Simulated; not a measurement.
Wires are cut from relaxed bulk ZrS (Fm-3m, 17.23 Å³/atom, gap on the mesh 0.00 eV); atoms and period are relaxed, and energies count from that bulk.

The calculation used DFT PBEsol, scalar-relativistic, plane waves, PAW.

Cutoff 420 eV, Gaussian smearing of 0.05 eV, energies at zero smearing, symmetry of each start kept, no spin polarisation.

```csv
start,atoms,k mesh,excess energy (eV per host atom),line energy (eV/Å),period (Å),gap on the mesh (eV)
"[111] wire, 16 host atoms a period",16,1×1×6,1.024,1.912,8.570,0.17
"[111] wire, 24 host atoms a period",24,1×1×6,0.769,2.087,8.844,0.11
```

Gaps under about 0.2 eV rest on few k points and may close between them. Each run keeps its start's symmetry and one magnetic start, so lower states can exist.

Cost: 2 runs of about 78 core-minutes in all, on Arm Neoverse V2 (shared hosts).